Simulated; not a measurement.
A run of the program is set up as follows.

The input input.yaml:

```yaml
crystal:
  lattice:
    - [3.5098476785, 0.0, 0.0]
    - [-1.7549238393, 3.039617253, 0.0]
    - [0.0, 0.0, 6.59959885]
  atoms:
    - { symbol: Ta, position: [0.0, 0.0, 0.0] }
    - { symbol: Se, position: [0.3333333333, 0.6666666667, 0.24660727] }
    - { symbol: Se, position: [0.6666666667, 0.3333333333, 0.75339273] }
hamiltonian:
  xc: pbe
  pseudopotentials: { kind: paw }
kpoints:
  mp_grid: { grid: [7, 7, 3] }
scf:
  occupations: { method: fermi_dirac, width: 0.05 }
phonons:
  method: dfpt
```

Potentials or basis: built-in PAW.

Command:

```bash
$ dft run input.yaml --threads 2 --pin off --max-ram 5632MiB --backend cpu --events-out ev --progress --plain --runs-dir out
```

(1) Estimate the highest phonon frequency at Γ.

(2) Estimate the band gap on the k mesh.

Results:

(1) 262 cm⁻¹.

(2) none (metal or under the smearing width).

A run of the PBE phonon calculation behind this needed 36 s of wall time on 2 threads of Intel Xeon at 2.5 GHz (Skylake/Cascade Lake), with a peak memory of 0.61 GiB. The host was shared, and the program was a development build.
